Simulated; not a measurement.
# Ni on an In site + In on a Ni site in YbIn2Ni, calculated

Computed with a plane-wave PAW code (scalar-relativistic, PAW set soft_2): PBE, collinear spin, 420 eV cutoff, k-mesh 3×3×3.

The relaxed host crystal (no gap at this level of theory):

```yaml
crystal:
  lattice:
    - [2.12995, -5.24142, 0.00000]
    - [2.12995, 5.24142, 0.00000]
    - [0.00000, 0.00000, 7.67619]
  atoms:
    - { symbol: Yb, position: [0.93779, 0.06221, 0.75000] }
    - { symbol: Yb, position: [0.06221, 0.93779, 0.25000] }
    - { symbol: In, position: [0.64707, 0.35293, 0.55153] }
    - { symbol: In, position: [0.35293, 0.64707, 0.05153] }
    - { symbol: In, position: [0.35293, 0.64707, 0.44847] }
    - { symbol: In, position: [0.64707, 0.35293, 0.94847] }
    - { symbol: Ni, position: [0.22050, 0.77950, 0.75000] }
    - { symbol: Ni, position: [0.77950, 0.22050, 0.25000] }
```

Supercell of 24 atoms, rows of the matrix [[0,0,1],[-1,-2,0],[2,1,0]] times the cell vectors; Ni on an In site at (0.647, 0.353, 0.552); In on a Ni site at (0.779, 1.220, 0.250) in fractions of the cell above. Atoms are relaxed at the host's cell, from a start shaken by 0.03 Å near the defect.

Distances from the Ni atom (Å), by shell of the perfect crystal:

```csv
shell,perfect crystal,"relaxed, charge 0"
3 Ni,2.72 (2.70 to 2.73),2.66 (2.60 to 2.70)
1 In,3.05,2.82
3 In,3.15 (3.13 to 3.18),2.93 (2.77 to 3.13)
2 Yb,3.27,3.15 (3.07 to 3.23)
```

```
charge  moment of the cell (μB)  gap of the cell on the mesh (eV)
     0                     0.00                              0.00
```

Formation energy of the neutral defect: 1.61 eV; no atoms are exchanged with the outside, so it hangs on no chemical potential.

Relaxed cell at charge 0:

```
YbIn2Ni Ni_In+In_Ni charge 0
1.0
     0.0000    0.0000    7.6762
    -6.3898   -5.2414    0.0000
     6.3898   -5.2414    0.0000
Yb Ni In
6 6 12
Direct
  0.7547 0.9247 0.9350
  0.7406 0.2693 0.6015
  0.7455 0.6101 0.2666
  0.2460 0.0622 0.0533
  0.2668 0.4275 0.7358
  0.2602 0.7227 0.4089
  0.5561 0.6615 0.6683
  0.7517 0.2179 0.2180
  0.7442 0.5472 0.8826
  0.7465 0.8828 0.5442
  0.2419 0.7752 0.7767
  0.2557 0.4481 0.1140
  0.5607 0.9704 0.2927
  0.5514 0.3051 0.9817
  0.0403 0.3719 0.3437
  0.0527 0.6819 0.0212
  0.0373 0.0116 0.6970
  0.4651 0.3857 0.3625
  0.4504 0.6871 0.0074
  0.4622 0.9901 0.7004
  0.9222 0.6415 0.6433
  0.9412 0.9686 0.3017
  0.9503 0.3141 0.9727
  0.2556 0.1225 0.4535
```

Caveats: 4f shell without a U, which puts 4f levels too near the Fermi level; a moment set at the start was lost; open f or d shells may hold a state above the lowest; small supercell, so energies and levels can be off by tenths of an eV; one random start near the defect, so other minima are possible.

Wall times, where recorded: PBE single point (24 atoms), 13 s; PBE cell relaxation (8 atoms), 44 s; PBE relaxation (24 atoms), 10 min. They ran on 8 threads of Intel Xeon 6975P-C (Granite Rapids). Launch command: `dft run input.yaml --threads 8 --pin off --max-ram 14336MiB --backend cpu --events-out ev --progress --plain --runs-dir out`. The times give a sense of scale, and aren't a controlled comparison. The machines were shared, so the times are rough. The program was a development build.
